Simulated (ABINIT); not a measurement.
# LaS: band structure with AM05

The system is LaS.

```xyz
2
Lattice="0.0000 2.9270 2.9270 2.9270 0.0000 2.9270 2.9270 2.9270 0.0000" Properties=species:S:1:pos:R:3 pbc="T T T"
La    0.0000    0.0000    0.0000
S     2.9270    2.9270    2.9270
```

```
Program                                         : ABINIT 10.8.3 (patched build)
Task                                            : band structure
Functional                                      : AM05
Potentials or basis                             : JTH PAW PBE v2.0
Cutoff                                          : 680 eV
k mesh                                          : 8 × 8 × 8
Occupations                                     : fermi-dirac, width 0.05 eV
Spin                                            : no spin polarisation
Fine-grid cutoff                                : 1278.94 eV
Exchange and correlation inside the PAW spheres : full angular mesh (pawxcdev 0, this build's default; the released program takes 1)
```

```yaml
Pressure: -1.5 GPa
Band_gap_on_the_k_mesh: none (metal or under the smearing width)
Valence_electrons_inside_the_program's_atomic_spheres: La 7.95; S 3.61
```

Levels at the corners of the path, in eV from the Fermi level:
```tsv
point	band 5	band 6	band 7	band 8	band 9	band 10	band 11	band 12
Γ	-13.83	-3.21	-3.21	-3.21	0.21	0.21	0.21	1.17
X	-13.71	-3.64	-3.26	-3.26	-1.88	1.74	1.75	1.88
W	-13.15	-4.69	-3.72	-3.72	0.48	0.48	1.81	1.81
K	-13.19	-4.41	-3.98	-3.74	-0.49	1.50	1.64	1.82
Γ	-13.83	-3.21	-3.21	-3.21	0.21	0.21	0.21	1.17
L	-12.29	-5.75	-4.71	-4.71	1.15	1.56	1.56	1.91
U	-13.19	-4.41	-3.98	-3.74	-0.49	1.50	1.64	1.82
W	-13.15	-4.69	-3.72	-3.72	0.48	0.48	1.81	1.81
L	-12.29	-5.75	-4.71	-4.71	1.15	1.56	1.56	1.91
K	-13.19	-4.41	-3.98	-3.74	-0.49	1.50	1.64	1.82
```

Run time: 2 min on 1 thread of Arm Neoverse V1, with other jobs on the host, peak memory 0.17 GiB.

Caveat: the PAW data sets were made with another functional, which shifts forces and pressure a little; spin-orbit coupling is left out, which moves the levels of the heavy elements.
